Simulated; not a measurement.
## YIn3 under changes of volume

One of the cells (24.334 Å³/atom); the others are scaled copies at fixed shape and fractional positions:

```
CELL_PARAMETERS angstrom
4.60000 0.00000 0.00000
0.00000 4.60000 0.00000
0.00000 0.00000 4.60000
ATOMIC_POSITIONS crystal
In 0.50000 0.50000 0.00000
In 0.50000 0.00000 0.50000
In 0.00000 0.50000 0.50000
Y 0.00000 0.00000 0.00000
```

* Program: an electronic-structure code
* Functional: PBE
* Potentials or basis: built-in PAW
* Cutoff: 420 eV (not typed: the program's choice for these potentials)
* k mesh: 6 × 6 × 6
* Occupations: fermi-dirac, width 0.05 eV
* Spin: no spin polarisation

```csv
volume (Å³/atom),energy over the lowest point (meV/atom),pressure (GPa)
22.874,?,?
23.361,24.40,4.8
23.847,12.22,3.3
24.334,4.43,2.0
24.821,0.50,0.8
25.307,0.00,-0.3
25.794,2.49,-1.2
```

**Question.** What does the run at 22.874 Å³/atom give?

**Answer.** Energy over the lowest point 41.54 meV/atom; pressure 6.5 GPa.

Worked out: A Birch-Murnaghan fit of order 3 (a polynomial in V^(-2/3)) to the other rows has its minimum at 25.14 Å³/atom with B0 = V·E''(V) = 53 GPa and B' = 5.6. It gives 41.60 meV/atom at 22.874 Å³/atom, against the run's 41.54, and -dE/dV = 6.6 GPa, against 6.5.

Energies are extrapolated to zero smearing.

Time and hardware: 7 timed runs behind this (PBE single point; inputs of 4 atoms) took 1.3 to 1.7 s of wall time each (median 1.4 s), on 2 threads of Intel Xeon at 2.8 GHz (Skylake/Cascade Lake). Launch command: `dft run input.yaml --threads 2 --pin off --max-ram 5120MiB --backend cpu --events-out ev --progress --plain --runs-dir out`. The hosts were shared with other jobs. The program was a development build.
